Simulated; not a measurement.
ZrSnTe:

```
Te Sn Zr
1.0
     4.09708    0.00000    0.00000
     0.00000    4.09708    0.00000
     0.00000    0.00000    8.78584
Te Sn Zr
2 2 2
Direct
  0.00000 0.50000 0.38059
  0.50000 0.00000 0.61941
  0.50000 0.50000 0.00000
  0.00000 0.00000 0.00000
  0.00000 0.50000 0.73643
  0.50000 0.00000 0.26357
```

The cell comes from a database or a generator and needn't be the stable form of this composition.

| Property | Result |
| --- | --- |
| Program | unnamed code |
| Task | relaxation of cell and atoms |
| Functional | LDA |
| Potentials or basis | built-in PAW |
| Cutoff | 420 eV (not typed: the program's choice for these potentials) |
| k mesh | 5 × 5 × 3 |
| Occupations | fermi-dirac, width 0.05 eV |
| Spin | no spin polarisation |
| Hubbard terms | Zr d U = 3 eV |

At the start: volume 24.58 Å³/atom.

**Question.** How do energy, volume and symmetry change on relaxing?

**Answer.** It ends after 5 steps and the volume is 23.66 Å³/atom (-3.7 %); space group P4/nmm (No. 129, to 0.05 Å).

Step by step:
```tsv
step	energy change (eV)	largest force (eV/Å)	volume (Å³)
1	0.0000	0.0794	147.48
2	-0.0583	0.0140	142.38
3	-0.0588	0.0254	141.92
4	-0.0589	0.0020	141.98
5	-0.0576	0.0020	141.98
```

Final structure:
```
Te Sn Zr
1.0
     4.04803    0.00000    0.00000
     0.00000    4.04803    0.00000
     0.00000    0.00000    8.66429
Te Sn Zr
2 2 2
Direct
  0.00000 0.50000 0.38200
  0.50000 0.00000 0.61800
  0.50000 0.50000 0.00000
  0.00000 0.00000 0.00000
  0.00000 0.50000 0.73640
  0.50000 0.00000 0.26360
```

Caveat: the plane-wave basis is chosen anew once the cell has moved, so the energies of steps on either side of that aren't comparable; the PAW data sets come from PBE, with cores solved anew for the run's functional, which leaves a small shift of forces and pressure; the U is typed as a test and isn't derived for this compound.

Time and hardware: the LDA+U cell relaxation behind this (6 atoms in its input) took 38 s (wall time) on 2 threads of Arm Neoverse V1, with a peak memory of 0.54 GiB. The command was `dft run input.yaml --threads 2 --pin off --max-ram 5632MiB --backend cpu --events-out ev --progress --plain --runs-dir out`. The host was shared, and the program was a development build.
